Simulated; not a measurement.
NiPt under changes of volume

One of the cells (13.423 Å³/atom); the others are scaled copies at fixed shape and fractional positions:

```
Pt Ni
1.0
     1.35360    0.78150    4.22965
    -1.35360    0.78150    4.22965
     0.00000   -1.56300    4.22965
Pt Ni
1 1
Direct
  0.50000 0.50000 0.50000
  0.00000 0.00000 0.00000
```

The cell comes from a database or a generator and needn't be the stable form of this composition.

```yaml
Program: an electronic-structure code
Functional: PBEsol
Potentials_or_basis: all-electron LAPW, scalar-relativistic
Cutoff: 311 eV (chosen from the basis error)
Basis_error_allowed: 0.0005 eV/atom
k_mesh: 11 × 11 × 11
Occupations: fermi-dirac, width 0.05 eV
Spin: collinear spin, ferromagnetic start
Starting_moments: "[0.0, 1.0] μB"
```

| volume (Å³/atom) | energy over the lowest point (meV/atom) | pressure (GPa) | moment (μB per cell) |
| --- | --- | --- | --- |
| 12.617 | 9.05 | 8.4 | 1.00 |
| 12.886 | 0.00 | 2.5 | 1.01 |
| 13.154 | 0.27 | -2.7 | 1.02 |
| 13.423 | 8.75 | -7.2 | 1.03 |
| 13.691 | ? | ? | ? |
| 13.960 | 46.53 | -14.8 | 1.05 |
| 14.228 | 74.15 | -17.9 | 1.06 |

Question: What does the run at 13.691 Å³/atom give?

Answer: Energy over the lowest point 24.47 meV/atom; pressure -11.3 GPa; moment 1.04 μB per cell.

Worked out: A Birch-Murnaghan fit of order 3 (a polynomial in V^(-2/3)) to the other rows has its minimum at 13.01 Å³/atom with B0 = V·E''(V) = 253 GPa and B' = 5.1 at fixed shape and positions, which overstates the stiffness. It gives 24.42 meV/atom at 13.691 Å³/atom, against the run's 24.47, and -dE/dV = -11.3 GPa, against -11.3. A straight line through the other rows of the moment, of slope 0.0372 μB per Å³/atom, gives 1.04 μB, against the run's 1.04.

Energies are extrapolated to zero smearing.

Time and hardware: 7 timed runs behind this (PBEsol single point; inputs of 2 atoms) took 40 to 43 s of wall time each (median 41 s), on 2 threads of Intel Xeon 6975P-C (Granite Rapids). Launch command: `dft run input.yaml --threads 2 --pin off --max-ram 6144MiB --backend cpu --events-out ev --progress --plain --runs-dir out`. The hosts were shared, so the times are rough. The program was a development build.
